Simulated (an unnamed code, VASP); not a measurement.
# Two plane-wave programs on SnS

The input INCAR:

```
SYSTEM = SnS
  PREC = Accurate
  ENCUT = 520
  EDIFF = 1E-7
  ISMEAR = -1
  SIGMA = 0.05
  LREAL = .FALSE.
  LASPH = .TRUE.
  NELM = 100
  ALGO = Normal
  ISIF = 2
  LWAVE = .FALSE.
  LCHARG = .FALSE.
  GGA = PE
  NBANDS = 17
```

The input KPOINTS:

```
Automatic mesh
0
G
  7 7 7
  0 0 0
```

The input POSCAR:

```
SnS
1.0
    0.0000000000      3.2432276350      3.2432276350
    3.2432276350      0.0000000000      3.2432276350
    3.2432276350      3.2432276350      0.0000000000
Sn S
1 1
Direct
    0.0000000000      0.0000000000      0.0000000000
    0.2500000000      0.2500000000      0.2500000000
```

File input.yaml:

```yaml
crystal:
  lattice:
    - [0.0, 3.243227635, 3.243227635]
    - [3.243227635, 0.0, 3.243227635]
    - [3.243227635, 3.243227635, 0.0]
  atoms:
    - { symbol: Sn, position: [0.0, 0.0, 0.0] }
    - { symbol: S, position: [0.25, 0.25, 0.25] }
hamiltonian:
  xc: pbe
  pseudopotentials: { kind: paw }
kpoints:
  mp_grid: { grid: [7, 7, 7] }
scf:
  occupations: { method: fermi_dirac, width: 0.05 }
output:
  forces: true
  stress: true
  eigenvalues: true
```

Change from the starting cell: volume scaled by 0.98.

Alike in both runs: task single point; functional PBE; k mesh 7 × 7 × 7; occupations fermi-dirac, width 0.05 eV; no spin polarisation.

|  | VASP | unnamed code |
| --- | --- | --- |
| version | VASP 6.6.1 | unnamed code |
| potentials or method | VASP PAW PBE potentials, release 64 (Sn_d, S) | unnamed-code PAW |
| plane-wave cutoff (eV) | 520 | 420 |
| valence electrons in the cell | 20 | 20 |

```csv
,VASP,unnamed code,unnamed code less VASP
gap on the k mesh at the Fermi level (eV),0.34,0.34,-0.001
least direct gap on the mesh (eV),0.76,0.76,-0.001
pressure (GPa),0.6,0.7,+0.04
```

Caveats: spin-orbit coupling is left out, which moves the levels of the heavy elements; an odd mesh through Γ misses points on the zone boundary, where band edges often lie (VASP); odd divisions of the mesh miss points on the zone boundary, where band edges often lie, so the gap on the mesh can be too wide (unnamed code).

How long it took:

|  | VASP | unnamed code |
| --- | --- | --- |
| wall time | not given | 1.5 s |
| run on | 1 core | 2 threads |
| processor | AMD EPYC 7R43 (Zen 3) | Arm Neoverse V1 |
| launch command | `mpirun -np 1 vasp_std > vasp.out` | `dft run input.yaml --threads 2 --pin off --max-ram 5120MiB --backend cpu --events-out ev --progress --plain --runs-dir out` |

Each time is that of a single run on a shared host, so it is rough. A time includes anything else that the run computed. The unnamed code was a development build.
